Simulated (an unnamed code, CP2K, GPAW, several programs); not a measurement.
YVO4 (I4_1/amd): methods side by side

YVO4 (started from an entry of an open crystallographic database), relaxed with r2SCAN in the unnamed code, was computed with several methods. It is tetragonal, I4_1/amd (No. 141); conventional cell a = 7.128 Å, c = 6.284 Å, 13.31 Å³ an atom. Y has 8 O at 2.30–2.43 Å; V has 4 O at 1.71 Å; O has 1 V at 1.71 Å and 2 Y at 2.30–2.43 Å. (Simulation; spin polarisation is off.)

```cif
data_structure
_symmetry_space_group_name_H-M 'I4_1/amd:1'
_symmetry_Int_Tables_number 141
_cell_length_a 7.1285
_cell_length_b 7.1285
_cell_length_c 6.2841
_cell_angle_alpha 90.000
_cell_angle_beta 90.000
_cell_angle_gamma 90.000
_cell_volume 319.33
loop_
_atom_site_label
_atom_site_type_symbol
_atom_site_symmetry_multiplicity
_atom_site_Wyckoff_symbol
_atom_site_fract_x
_atom_site_fract_y
_atom_site_fract_z
_atom_site_occupancy
Y1 Y 4 a 0.00000 0.00000 0.00000 1
V1 V 4 b 0.00000 0.00000 0.50000 1
O1 O 16 h 0.00000 0.18404 0.32636 1
```

Gaps and times are for a single point on this cell; volume and bulk modulus come from each method's own relaxation or energy curve at fixed shape, which is too stiff where a cell has free coordinates or axes. Times are rough, from shared hosts (Intel Xeon 6975P-C), and each method has its own mesh and cell size. A double dagger marks a value from a curve with shape and coordinates held. Gaps from k meshes are read at a limited set of points (mesh, symmetry points, PBE's band edges), so each method's own least gap may be somewhat smaller. Minimal bases can be far off for gaps. GLLB-SC's gap includes the derivative discontinuity. d marks a direct gap, i an indirect one (no mark: not told apart), a dash a value that wasn't computed or didn't pass its checks.

```csv
method,kind,gap (eV),own volume (Å³/atom),bulk modulus (GPa),atoms computed,processor time
light PBE (260 eV and a coarse mesh),light plane-wave,3.01 d,–,–,12,2 s
PBE,semilocal,2.97 d,13.59,165‡,12,11 s
r2SCAN,semilocal,3.34 d,13.31,181‡,12,26 s
PBE/SZV (CP2K),small basis,2.34 d,13.79‡,172‡,12,–
GLLB-SC (GPAW),model potential,4.95,–,–,12,–
PBE/DZVP (CP2K),small basis,2.92 d,13.62‡,167‡,12,–
```

Against r2SCAN (3.34 eV) and with closed or daggered gaps left aside, the nearest gap at the points sampled is that of light PBE (260 eV and a coarse mesh) (-0.33 eV) and the farthest that of GLLB-SC (GPAW) (+1.61 eV). r2SCAN is only a yardstick of convenience: semilocal gaps usually lie below measured ones, which GLLB-SC and hybrids aim to mend.

Volumes against r2SCAN's: PBE +2.2 %.
